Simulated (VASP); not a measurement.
# Settings for AlAs: effective masses

AlAs, F-43m (no. 216), 2 atoms in the cell. PBE, effective masses by finite differences; PAW potentials As, Al (PBE set). VASP 6.6.1.

Wanted: masses at the band edges within 5 %; gap between the edges within 0.01 eV.

POSCAR:
```
AlAs
1.0
    0.0000000000      2.8304000000      2.8304000000
    2.8304000000      0.0000000000      2.8304000000
    2.8304000000      2.8304000000      0.0000000000
As Al
1 1
Direct
    0.7500000000      0.7500000000      0.7500000000
    0.0000000000      0.0000000000      0.0000000000
```

The series start from Step in k (1/Å): 0.02; Cutoff ENCUT (eV): 500; k mesh: 7 × 7 × 7; SCF threshold EDIFF (eV): 1e-8. Each series keeps the choices made before it, and each single choice may use up half of a tolerance. Times cover all steps of a run.

## Step in k (1/Å)

| Step in k (1/Å) | Masses at the band edges, largest deviation | Gap between the edges (eV) | Time (s) |
|---|---|---|---|
| 0.1 | 15 % | 1.434 | 97 |
| 0.05 | 3.9 % | 1.434 | 97 |
| 0.02 | 0.5 % | 1.434 | 99 |
| 0.008 (reference) | 0 % | 1.434 | 96 |

Chosen: 0.02, the loosest value from which every tighter one stays within half of the tolerance.

The looser choice saves no time here (99 s against 96 s for 0.008).

## Cutoff ENCUT (eV)

| Cutoff ENCUT (eV) | Masses at the band edges, largest deviation | Gap between the edges (eV) | Time (s) |
|---|---|---|---|
| 300 | 0.084 % | 1.433 | 36 |
| 400 | 0.14 % | 1.434 | 67 |
| 500 | 0.012 % | 1.434 | 99 |
| 700 (reference) | 0 % | 1.434 | 112 |

Chosen: 300.

## k mesh

| k mesh | Masses at the band edges, largest deviation | Gap between the edges (eV) | Time (s) |
|---|---|---|---|
| 3 × 3 × 3 | 2.5 % | 1.370 | 27 |
| 5 × 5 × 5 | 0.38 % | 1.425 | 28 |
| 7 × 7 × 7 | 0.063 % | 1.433 | 36 |
| 9 × 9 × 9 | 0.021 % | 1.435 | 32 |
| 12 × 12 × 12 (reference) | 0 % | 1.435 | 37 |

Chosen: 7 × 7 × 7.

The looser choice saves no time here (36 s against 37 s for 12 × 12 × 12).

## SCF threshold EDIFF (eV)

| SCF threshold EDIFF (eV) | Masses at the band edges, largest deviation | Gap between the edges (eV) | Time (s) |
|---|---|---|---|
| 0.0001 | 0 % | 1.433 | 26 |
| 1e-6 | 0 % | 1.433 | 30 |
| 1e-8 (reference) | 0 % | 1.433 | 36 |

Chosen: 0.0001.

## All choices together

| Input | Masses at the band edges, largest deviation | Gap between the edges (eV) | Time (s) |
|---|---|---|---|
| program defaults, k points 0.5 per Å apart (naive) | 1.1 % | 1.409 | 10 |
| chosen settings | 0.5 % | 1.433 | 26 |
| reference settings throughout | 0 % | 1.435 | 164 |

The tolerance is met.

The naive input against the chosen one: 4 × 4 × 4 k points instead of 7 × 7 × 7; PREC left to the program instead of Accurate; ENCUT left to the program instead of 300; EDIFF left to the program instead of 0.0001; ISMEAR left to the program instead of 0; SIGMA left to the program instead of 0.02; LASPH left to the program instead of yes.

## The input

INCAR.step1:
```
SYSTEM = AlAs
PREC = Accurate
ENCUT = 300
EDIFF = 1E-4
ISMEAR = 0
SIGMA = 0.02
LASPH = .True.
LREAL = .False.
ALGO = Normal
NELM = 120
LWAVE = .True.
LCHARG = .False.
NBANDS = 11
KPAR = 2
GGA = PE
```

INCAR.step2, as INCAR.step1 but for:
```
+ ISTART = 1
+ LORBIT = 10
```

INCAR.step3, as INCAR.step2 but for:
```
- LWAVE = .True.
+ LWAVE = .False.
```

KPOINTS:
```
Automatic mesh
0
Gamma
  7 7 7
  0 0 0
```

KPOINTS_OPT.step1:
```
path GXWKGLUWLK,UX
16
line-mode
reciprocal
 0.0000000000  0.0000000000  0.0000000000  G
 0.5000000000  0.0000000000  0.5000000000  X

 0.5000000000  0.0000000000  0.5000000000  X
 0.5000000000  0.2500000000  0.7500000000  W

 0.5000000000  0.2500000000  0.7500000000  W
 0.3750000000  0.3750000000  0.7500000000  K

 0.3750000000  0.3750000000  0.7500000000  K
 0.0000000000  0.0000000000  0.0000000000  G

 0.0000000000  0.0000000000  0.0000000000  G
[... 6 lines left out ...]
 0.5000000000  0.2500000000  0.7500000000  W

 0.5000000000  0.2500000000  0.7500000000  W
 0.5000000000  0.5000000000  0.5000000000  L

 0.5000000000  0.5000000000  0.5000000000  L
 0.3750000000  0.3750000000  0.7500000000  K

 0.6250000000  0.2500000000  0.6250000000  U
 0.5000000000  0.0000000000  0.5000000000  X
```

KPOINTS_OPT.step2:
```
band edges and their surroundings
46
Reciprocal
  0.0000000000   0.0000000000   0.0000000000 1
 -0.0000000000   0.0135141645   0.0135141645 1
  0.0000000000  -0.0135141645  -0.0135141645 1
  0.0135141645   0.0000000000   0.0135141645 1
 -0.0135141645   0.0000000000  -0.0135141645 1
  0.0135141645   0.0135141645   0.0000000000 1
 -0.0135141645  -0.0135141645   0.0000000000 1
  0.0135141645   0.0135141645   0.0270283291 1
 -0.0135141645   0.0135141645  -0.0000000000 1
[... 30 lines left out ...]
  0.5000000000  -0.0135141645   0.5135141645 1
  0.5000000000   0.0135141645   0.4864858355 1
  0.4729716709  -0.0135141645   0.4864858355 1
  0.5095559574   0.0095559574   0.5191119148 1
  0.4904440426  -0.0095559574   0.4808880852 1
  0.5156048131   0.0156048131   0.5156048131 1
  0.4843951869  -0.0156048131   0.4843951869 1
```

KPOINTS_OPT.step3:
```
band edges and their surroundings
46
Reciprocal
  0.0000000000   0.0000000000   0.0000000000 1
 -0.0000000000   0.0090094430   0.0090094430 1
  0.0000000000  -0.0090094430  -0.0090094430 1
  0.0090094430   0.0000000000   0.0090094430 1
 -0.0090094430   0.0000000000  -0.0090094430 1
  0.0090094430   0.0090094430   0.0000000000 1
 -0.0090094430  -0.0090094430   0.0000000000 1
  0.0090094430   0.0090094430   0.0180188860 1
 -0.0090094430   0.0090094430   0.0000000000 1
[... 30 lines left out ...]
  0.5000000000  -0.0090094430   0.5090094430 1
  0.5000000000   0.0090094430   0.4909905570 1
  0.4819811140  -0.0090094430   0.4909905570 1
  0.5063706383   0.0063706383   0.5127412765 1
  0.4936293617  -0.0063706383   0.4872587235 1
  0.5104032087   0.0104032087   0.5104032087 1
  0.4895967913  -0.0104032087   0.4895967913 1
```

Commands (each step's output is kept before the next begins):
```
cat potpaw_PBE.64/As/POTCAR potpaw_PBE.64/Al/POTCAR > POTCAR
cp INCAR.step1 INCAR
cp KPOINTS_OPT.step1 KPOINTS_OPT
mpirun -np 2 vasp_std > vasp.out
cp INCAR.step2 INCAR
cp KPOINTS_OPT.step2 KPOINTS_OPT
mpirun -np 2 vasp_std > vasp.out
cp INCAR.step3 INCAR
cp KPOINTS_OPT.step3 KPOINTS_OPT
mpirun -np 2 vasp_std > vasp.out
```

Limits: very small steps in k measure the noise of the levels more than their curvature; spin-orbit coupling is left out, which splits the bands that meet at the valence top and changes their masses.

The chosen input took VASP 6.6.1 26 s on 2 cores (Intel Xeon Platinum 8259CL @ 2.50GHz (Skylake/Cascade Lake)), a shared host.
